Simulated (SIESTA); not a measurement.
## TiP: equation of state with LDA

Crystal: TiP.

```xyz
4
Lattice="4.2339 0.0000 0.0000 -2.1170 3.6667 0.0000 0.0000 0.0000 4.8709" Properties=species:S:1:pos:R:3 pbc="T T T"
Ti    0.0000    2.4444    1.2177
Ti    2.1170    1.2222    3.6532
P     2.1170    1.2222    1.2177
P     0.0000    2.4444    3.6532
```

The cell comes from a database or a generator and needn't be the stable form of this composition.

| Property | Result |
| --- | --- |
| Program | SIESTA 5.4.2 |
| Task | equation of state |
| Functional | LDA |
| Potentials or basis | PseudoDojo 0.4 standard (LDA files) |
| Basis | DZP (energy shift 0.003 Ry; two zetas on semicore shells) |
| Grid cutoff | 800 Ry |
| Energy shift | 0.003 Ry |
| k mesh | 7 × 7 × 6 |
| Occupations | fermi-dirac, width 0.05 eV |
| Spin | no spin polarisation |

```json
{
  "Equilibrium volume": "17.94 Å³/atom",
  "Bulk modulus at fixed shape and positions": "117 GPa",
  "Pressure derivative of the bulk modulus": "3.8"
}
```

Energy against volume, from the lowest point:
| volume (Å³/atom) | energy (meV/atom) |
| --- | --- |
| 17.770 | 0.00 |
| 18.148 | 0.34 |
| 18.526 | 6.15 |
| 18.905 | 16.95 |
| 19.283 | 32.24 |
| 19.661 | 51.57 |
| 20.039 | 74.59 |

All runs of the series together: 17 min on 1 thread of Intel(R) Xeon(R) Platinum 8259CL CPU @ 2.50GHz (Skylake/Cascade Lake), on a shared host.

Caveat: the cell was scaled at fixed shape and fractional positions, which overstates the stiffness of a crystal with free parameters, most of all of layers and chains; the basis of atomic orbitals isn't converged, which shifts pressures, moduli and gaps.
